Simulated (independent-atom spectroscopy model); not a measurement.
Calculated with the Sherman equation for a thick sample under monochromatic light: primary fluorescence only, ideal detector. Only a fixed set of main lines is modelled (Kα, Kβ; from Sc Lℓ, Lη, Lα, Lβ1-4,6,15, Lγ1-3; from Gd Mα and Mβ, which are rough), and Siegbahn partners within 80 eV are merged at their weighted mean. Lines under 1 keV or 0.3 % are left out. Conditions: 17.479 keV photons, incidence 30°, take-off 60° from the surface.

Problem. Every element of the compound shows at least one peak. Which elements are present, and in what ratio?

| energy (keV) | relative intensity |
| --- | --- |
| 2.253 | 0.61 |
| 2.558 | 22.1 |
| 2.683 | 8.5 |
| 2.755 | 5.2 |
| 2.836 | 1.6 |
| 3.181 | 0.35 |
| 4.509 | 100.0 |
| 4.932 | 16.1 |

Solution. TiRu. Assignments: 2.253 Ru Lℓ, 2.558 Ru Lα1,2, 2.683 Ru Lβ1, 2.755 Ru Lβ3,4, 2.836 Ru Lβ2,15, 3.181 Ru Lγ2,3, 4.509 Ti Kα1,2, 4.932 Ti Kβ1,3. In a thick sample the intensity ratios also depend on absorption in the matrix, so the composition follows only by matching a full calculation.
